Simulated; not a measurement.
# Field gradients at the nuclei in Cs₃TlO₃

The cell is a computed structure from the Materials Project (it need not be an observed phase), taken as it stands.

```yaml
crystal:
  lattice:
    - [4.02911, -6.22942, 0.00000]
    - [4.02911, 6.22942, 0.00000]
    - [-1.54754, 0.00000, 7.26665]
  atoms:
    - { symbol: Cs, position: [0.63403, 0.63403, 0.84368] }
    - { symbol: Cs, position: [0.19621, 0.80379, 0.00000] }
    - { symbol: Cs, position: [0.80379, 0.19621, 0.00000] }
    - { symbol: Cs, position: [0.25627, 0.74373, 0.50000] }
    - { symbol: Cs, position: [0.74373, 0.25627, 0.50000] }
    - { symbol: Cs, position: [0.36597, 0.36597, 0.15632] }
    - { symbol: Tl, position: [0.81990, 0.81990, 0.34816] }
    - { symbol: Tl, position: [0.18010, 0.18010, 0.65184] }
    - { symbol: O, position: [0.90296, 0.90296, 0.65525] }
    - { symbol: O, position: [0.83971, 0.55501, 0.22644] }
    - { symbol: O, position: [0.55501, 0.83971, 0.22644] }
    - { symbol: O, position: [0.44499, 0.16029, 0.77356] }
    - { symbol: O, position: [0.16029, 0.44499, 0.77356] }
    - { symbol: O, position: [0.09704, 0.09704, 0.34475] }
```

Sites (sets of like atoms) are named by element and the number of their first atom in this list.

Method: Kohn–Sham DFT, PBE, plane waves and PAW, scalar-relativistic, 420 eV cutoff, Γ-centred 3×3×3 k-points, Fermi–Dirac smearing 0.02 eV.

V_zz is the principal component of the electric field gradient with the largest magnitude, η = (V_xx − V_yy)/V_zz and C_Q = eQV_zz/h. Directions are in the Cartesian axes of the cell vectors above, for the atom listed; none is given where the gradient is under 0.02 or η is above 0.95.

(1) Which values are expected at the nuclei?

Answers

(1) 

```json
{"site": "Cs1", "first atom": "1", "first shell": "5 O at 2.81–3.30 Å; also 1 Cs at 3.49 Å", "V_zz (10²¹ V/m²)": "-12.82", "η": "0.18", "direction of V_zz (x, y, z)": "0.94 0.00 -0.34"}
{"site": "Cs2", "first atom": "2", "first shell": "6 O at 2.88–3.51 Å; also 4 Cs at 3.79–3.82 Å", "V_zz (10²¹ V/m²)": "1.09", "η": "0.46", "direction of V_zz (x, y, z)": "0.99 0.00 0.14"}
{"site": "Cs4", "first atom": "4", "first shell": "6 O at 3.10–3.54 Å; also 2 Cs at 3.79 Å", "V_zz (10²¹ V/m²)": "-6.43", "η": "0.48", "direction of V_zz (x, y, z)": "0.90 0.00 -0.45"}
{"site": "Tl", "first atom": "7", "first shell": "4 O at 2.14–2.24 Å", "V_zz (10²¹ V/m²)": "30.0", "η": "0.18", "direction of V_zz (x, y, z)": "0.71 0.00 -0.70"}
{"site": "O9", "first atom": "9", "first shell": "2 Tl at 2.24 Å, angle 94°; also 1 Cs at 2.81 Å", "V_zz (10²¹ V/m²)": "-7.37", "η": "0.88", "direction of V_zz (x, y, z)": "0.00 1.00 0.00"}
{"site": "O10", "first atom": "10", "first shell": "1 Tl at 2.14 Å; also 6 Cs at 2.88–3.31 Å", "V_zz (10²¹ V/m²)": "11.45", "η": "0.09", "direction of V_zz (x, y, z)": "0.36 0.82 0.44"}
```

At Cs1 V_zz points along its shortest bond, to O (within 10°). At O10 V_zz points along its bond to Tl (within 2°).

The largest force is 0.3 eV/Å, so the atoms aren't at the calculated equilibrium and relaxing them would move these values. Spin–orbit coupling is left out, which by the program's warning shifts gradients at and beside heavy atoms such as Tl by some per cent, and by up to a factor of two.

Hardware: 1 thread of Arm Neoverse V1 (aarch64; 8 cores open to the job, memory cap 2.5 GiB, no GPU), a shared host with a load of 0.5 a core. Wall time 33 s, CPU time 33 s, peak memory 0.74 GiB.
